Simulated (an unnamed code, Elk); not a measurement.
Volume dependence in MoS$_{2}$ by APW+lo

```
Mo S
1.0
     3.16100    0.00000    0.00000
    -1.58050    2.73751    0.00000
     0.00000    0.00000   12.29500
Mo S
2 4
Cartesian
  0.0000 1.8250 3.0737
  1.5805 0.9125 9.2212
  0.0000 1.8250 7.7151
  1.5805 0.9125 1.5676
  0.0000 1.8250 10.7274
  1.5805 0.9125 4.5799
```

Atoms are numbered in the order listed.

The cell comes from COD entry 9007660, which wasn't checked; take it as a given geometry.

Theory: Elk 11.2.3 with local patches, DFT, PBE, all-electron APW+lo, Dirac cores, scalar-relativistic bands.

Sampling and basis: a Γ-centred 9×9×2 k mesh, Fermi–Dirac smearing of 0.0816 eV, R·Kmax = 7.5 on the mean sphere radius, lmax = 10, no spin polarisation; local orbitals for empty d or f shells were added to the species files; the unnamed code's LAPW agrees with Elk's plain run of this crystal within 0.15 eV in the gap (where the two part, Elk's levels and gaps are left out).

Sphere radii are held at Mo 2.22, S 1.88 bohr in all runs.

```
             run  gap on the k mesh (eV)  sphere charge Mo1 (e)  sphere charge S3 (e)
V/V(cell) = 0.94                    0.70                 39.495                13.582
V/V(cell) = 0.96                    0.70                 39.456                13.567
V/V(cell) = 0.98                    0.71                 39.419                13.552
V/V(cell) = 0.99                    0.71                 39.402                13.545
   V/V(cell) = 1                    0.72                 39.385                13.539
V/V(cell) = 1.01                    0.72                 39.369                13.532
V/V(cell) = 1.02                    0.72                 39.354                13.526
V/V(cell) = 1.04                    0.72                 39.324                13.514
V/V(cell) = 1.06                    0.72                 39.296                13.502
```

Wall time of the runs with 6 atoms in the input: unnamed code, 43 s. They ran on 2 threads of various Arm Neoverse and Intel Xeon processors. Each time covers all that its run computed. The hosts were shared, so the times are rough. The unnamed code was a development build.
